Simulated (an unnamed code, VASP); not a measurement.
This is a calculation of NiO for VASP 6.6.1.

The input INCAR:

```
PREC = Accurate
ENCUT = 520
EDIFF = 1E-7
ISMEAR = 0
SIGMA = 0.022
LREAL = F
LASPH = T
NELM = 100
ALGO = Normal
ISIF = 2
LWAVE = F
LCHARG = F
ISPIN = 2
MAGMOM = 1 0
LORBIT = 11
LMAXMIX = 4
GGA = PE
NBANDS = 19
```

Contents of KPOINTS:

```
regular mesh
0
Gamma
  11 11 11
```

File POSCAR:

```
NiO
1.0
    0.0000000000      2.0859016414      2.0859016414
    2.0859016414      0.0000000000      2.0859016414
    2.0859016414      2.0859016414      0.0000000000
Ni O
1 1
Direct
    0.0000000000      0.0000000000      0.0000000000
    0.5000000000      0.5000000000      0.5000000000
```

Potentials or basis: VASP PAW PBE potentials, release 64 (Ni, O).

Run with:

```sh
$ cat potpaw_PBE.64/Ni/POTCAR potpaw_PBE.64/O/POTCAR > POTCAR
$ mpirun -np 1 vasp_std > vasp.out
```

**Question.** Translate it to the unnamed code. Potentials there: unnamed-code PAW.

**Answer.** As run (the cutoff follows the program's own potentials):

input.yaml

```yaml
crystal:
  lattice:
    - [0.0, 2.0859016414, 2.0859016414]
    - [2.0859016414, 0.0, 2.0859016414]
    - [2.0859016414, 2.0859016414, 0.0]
  atoms:
    - { symbol: Ni, position: [0.0, 0.0, 0.0], spin: 1.0 }
    - { symbol: O, position: [0.5, 0.5, 0.5] }
hamiltonian:
  xc: pbe
  pseudopotentials: { kind: paw }
magnetization:
  spin_polarized: true
kpoints:
  mp_grid: { grid: [11, 11, 11] }
scf:
  occupations: { method: gaussian, width: 0.022 }
output:
  forces: true
  stress: true
  eigenvalues: true
```

Potentials or basis: unnamed-code PAW.

Command:

```sh
$ dft run input.yaml --threads 2 --pin off --max-ram 5632MiB --backend cpu --events-out ev --progress --plain --runs-dir out
```

Both were run:

|  | VASP | unnamed code | unnamed code less VASP |
| --- | --- | --- | --- |
| gap on the k mesh at the Fermi level (eV) | none | none | - |
| pressure (GPa) | 6.0 | 6.3 | +0.30 |
| net moment per atom (μB) | 0.89 | 0.90 | +0.010 |
| size of the moment on the site where the two differ most (μB) | 0.27 | 0.29 | +0.018 |

Site moments also hang on the region over which each program counts them. A gap of «none» marks a metal or a gap that the smearing closes. The functional is the same, so the differences come from potentials, cutoffs and numerics. The two sets of potentials don't hold the same shells in valence.

Caveats: a cell with one magnetic atom can't hold antiferromagnetic order, which such compounds often take; semilocal functionals often make such compounds metallic where correlation or magnetic order opens a gap, which also shifts bond lengths; the pressure holds a Pulay correction of +0.7 GPa for the finite cutoff (unnamed code). With open d or f shells a metallic result of PBE can be an artefact of self-interaction; +U or a hybrid may open a gap.

Cost of the runs:

|  | VASP | unnamed code |
| --- | --- | --- |
| wall time | not given | 8.9 s |
| run on | 1 core | 2 threads |
| processor | AMD EPYC 9R45 (Zen 5) | Arm Neoverse V1 |
| launch command | `mpirun -np 1 vasp_std > vasp.out` | `dft run input.yaml --threads 2 --pin off --max-ram 5632MiB --backend cpu --events-out ev --progress --plain --runs-dir out` |

Each run was timed once on a host shared with other jobs, which can slow it. A time includes anything else that the run computed. The unnamed code was a development build. These times show the scale of the cost.
